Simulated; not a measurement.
Runs of the program on TiO. Symmetry: P-6m2, No. 187, hexagonal system. The conventional cell has a = 3.031 Å, b = 3.031 Å, c = 3.238 Å, α = 90.00°, β = 90.00°, γ = 120.00°. Ti (site symmetry -6m2) has 6 O at 2.38 Å as nearest neighbours. Around O (site symmetry -6m2) lie 6 Ti at 2.38 Å.

```csv
level,U,hubbard projectors,double counting,gap on the mesh (eV),pressure (GPa)
PBEsol,-,-,-,none,-40.4
PBEsol+U,Ti d U = 2 eV,ortho-atomic (the default),fll (the default),none,-38.6
PBEsol+U,Ti d U = 1 eV,ortho-atomic (the default),fll (the default),none,-39.5
PBEsol+U,Ti d U = 3 eV,ortho-atomic (the default),fll (the default),0.16,-37.5
PBEsol+U,Ti d U = 6 eV,ortho-atomic (the default),fll (the default),0.20,(a)
```

Alike in all rows: task projected density of states; potentials or basis built-in PAW; no spin polarisation; cell as given; k mesh 10 × 10 × 8; cutoff (eV) 420; smearing fermi-dirac 0.05 eV.

Problem. Fill in the values left out.

Solution. (a) -22.2.

Caveats: the PAW data sets come from PBE, with cores solved anew for the run's functional, which leaves a small shift of forces and pressure; the pressure on the cell as given is tens of GPa (some runs); U without spin polarisation on a metal has little footing (some runs); semilocal functionals often make such compounds metallic where correlation or magnetic order opens a gap, which also shifts bond lengths (some runs).

A k mesh can miss the band edges.

A gap of «none» marks a metal or a gap under the smearing width.

Time and hardware: 5 timed runs behind this (inputs of 2 atoms) needed 2.8 to 9.1 s of wall time each (median 3.9 s), on 2 threads of AMD EPYC 7R43 (Zen 3). Launch command: `dft run input.yaml --threads 2 --pin off --max-ram 5632MiB --backend cpu --events-out ev --progress --plain --runs-dir out`. The hosts were shared with other jobs. The program was a development build.
